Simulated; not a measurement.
A run of the program is set up as follows.

Contents of input.yaml:

```yaml
crystal:
  lattice:
    - [3.196, 0.0, 0.0]
    - [0.0, 3.196, 0.0]
    - [0.0, 0.0, 3.196]
  atoms:
    - { symbol: In, position: [0.5, 0.5, 0.5] }
    - { symbol: Rh, position: [0.0, 0.0, 0.0] }
hamiltonian:
  xc: blyp
  pseudopotentials: { kind: paw }
kpoints:
  mp_grid: { grid: [8, 8, 8] }
scf:
  occupations: { method: fermi_dirac, width: 0.05 }
output:
  forces: true
  stress: true
  eigenvalues: true
relax:
  f_tol: 0.01
  max_steps: 40
  cell: { stress_tol: 0.05 }
```

Potentials or basis: built-in PAW.

The run is started by

```console
$ dft run input.yaml --threads 2 --pin off --max-ram 5632MiB --backend cpu --events-out ev --progress --plain --runs-dir out
```

Question: Predict the relaxed volume.

Answer: 17.94 Å³/atom.

Question: What does it give for the space group after relaxing (to 0.05 Å)?

Answer: Pm-3m (No. 221).

Final structure:
```
In Rh
1.0
     3.29837    0.00000    0.00000
     0.00000    3.29837    0.00000
     0.00000    0.00000    3.29837
In Rh
1 1
Cartesian
  1.6492 1.6492 1.6492
  0.0000 0.0000 0.0000
```

Caveat: the PAW data sets come from PBE, with cores solved anew for the run's functional, which leaves a small shift of forces and pressure. BLYP gives volumes clearly too large for solids.

Cost: the BLYP cell relaxation behind this (2 atoms in its input) took 12 s of wall time on 2 threads of Intel Xeon at 2.5 GHz (Skylake/Cascade Lake), with a peak memory of 0.36 GiB. The host was shared, and the program was a development build.
